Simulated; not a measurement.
# YbH2: ¹⁷³Yb nuclear quadrupole resonance

Cell: an entry of the Crystallography Open Database (COD), its atoms then relaxed with PBE in this cell.

Space group Pnma (No. 62); a = 5.8710, b = 3.5610, c = 6.7630 Å.

```csv
site,Wyckoff,site symmetry,x,y,z
Yb,4c,.m.,0.7417,0.7500,0.1110
H5,4c,.m.,0.8578,0.7500,0.4287
H9,4c,.m.,0.9714,0.7500,0.8223
```

One atom of each set is listed.

The numbers come from a DFT calculation (PBE, plane waves and PAW, scalar-relativistic, 420 eV cutoff, Γ-centred 6×9×5 k-points, Fermi–Dirac smearing 0.05 eV).

¹⁷³Yb: I = 5/2, Q = 2800 mb (year-2017 value). Static lattice, zero field.

Problem. Predict the zero-field ¹⁷³Yb lines of each site.

Solution. For I = 5/2 and η = 0 the lines are 3|C_Q|/20 and twice that; η pulls their ratio below 2. At large η the states mix, and weaker lines appear at sums of the main ones; lines under 5 % of the strongest are left out.

```tsv
site	atoms	V_zz (10²¹ V/m²)	C_Q (MHz)	η	line frequencies (MHz)
Yb	4	-5.92	-401	0.72	87.3, 111.1, 198.4
```

Without spin–orbit coupling the gradients at and beside Yb can be off by some per cent, at some sites by more. With a gap of 0.4 eV under a smearing of 0.05 eV the band edges are partly filled, so small gradients can hang on the smearing and the k-mesh.

The relaxation (9 steps) took 3.1 min of wall time (3.1 min of CPU time) and 0.81 GiB at its peak, on 1 thread of Intel Xeon Platinum 8488C (Sapphire Rapids) (x86_64; 4 cores open to the job, memory cap 3.0 GiB, no GPU), a shared host with a load of 0.2 a core.
